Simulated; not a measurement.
# TaNi₂ under pressure: fit and missing row

TaNi₂, I4/mmm, a = 3.136 Å, c = 7.793 Å. The structure is a Materials Project entry; whether it is the stable form wasn't checked. The program: PBEsol, PAW, 420 eV, Γ-centred 18×18×18 mesh on 3 atoms, Gaussian smearing 0.10 eV; no spin polarisation. Cell and atoms are relaxed at each pressure, and no other structure is tried, so the rows at high pressure may lie past a change of phase.

```tsv
V (Å³/atom)	P (GPa)
?	39.99
11.882	19.99
12.284	9.99
12.513	5.03
12.665	2.00
12.771	0.00
12.883	-2.02
```

Task: Take V0 = 12.771 Å³/atom, fit the third-order Birch–Murnaghan form to the other rows, and predict the missing volume.

Result: With the Eulerian strain f = ½[(V0/V)^(2/3) − 1] and y = P/[3f(1 + 2f)^(5/2)], the form is the line y = B0 + 1.5 B0 (B0′ − 4) f. Rows (f, y): 0.02464, 239.8; 0.01313, 237.7; 0.00685, 236.6; 0.00279, 235.6; -0.00290, 235.6. Means f = 0.008902, y = 237.06; Σ(Δf)² = 0.0004464, ΣΔfΔy = 0.07293; the slope is their ratio. y = 235.6 + 163.4 f GPa, so B0 = 235.6 GPa and B0′ = 4 + 2 × (163.4)/(3 × 235.6) = 4.46. P = 39.99 GPa is met at f = 0.04438 (y = 242.85), so V = V0 (1 + 2f)^(−3/2) = 11.242 Å³/atom. The run gave 11.240 Å³/atom, so the fit is 0.002 Å³/atom too high, a small miss on the scale of the series. The form still works here, 91 % of the fitted range beyond its end.

Spin–orbit coupling is left out, which can shift energies with elements as heavy as these.

Cost: 7 of the runs behind this (inputs of 3 atoms) took 59 s to 2.6 min of wall time each (median 74 s), on one thread (processor not recorded). Among them: PBEsol cell relaxation, 2.6 min. The program was a development build.
